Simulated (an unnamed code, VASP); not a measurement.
## Mn in VASP and in the unnamed code

```xyz
2
Lattice="2.4836 0.0000 0.0000 -1.2418 2.1509 0.0000 0.0000 0.0000 4.0262" Properties=species:S:1:pos:R:3 pbc="T T T"
Mn    1.2418    0.7170    3.0196
Mn    0.0000    1.4339    1.0065
```

This isn't the form of Mn at room conditions, which is a 58-atom cubic cell.

Alike in both runs: task single point; functional PBE; k mesh 24 × 24 × 14; occupations gaussian, width 0.15 eV; no spin polarisation.

|  | VASP | unnamed code |
| --- | --- | --- |
| version | VASP 6.6.1 | unnamed code |
| potentials or method | VASP PAW PBE potentials, release 64 (Mn_pv) | scalar-relativistic, plane waves, PAW |
| plane-wave cutoff (eV) | 520 | 420 |
| valence electrons in the cell | 26 | 30 |

VASP gave:

| Property | Result |
| --- | --- |
| gap on the k mesh at the Fermi level (eV) | none |
| pressure (GPa) | -1.3 |
| largest component of the traceless stress (GPa) | 0.57 |

Question: What did the unnamed code give for the same quantities?

Answer: gap on the k mesh at the Fermi level (eV): none; pressure (GPa): -1.2; largest component of the traceless stress (GPa): 0.48.

A gap of «none» marks a metal or a gap that the smearing closes. With one functional, cell and mesh, what is left measures potentials, basis and numerics. The two sets of potentials don't hold the same shells in valence.

Caveats: the run has no spin polarisation. Spin polarisation is off, so any magnetic state and its effect on volume and gap are missing.
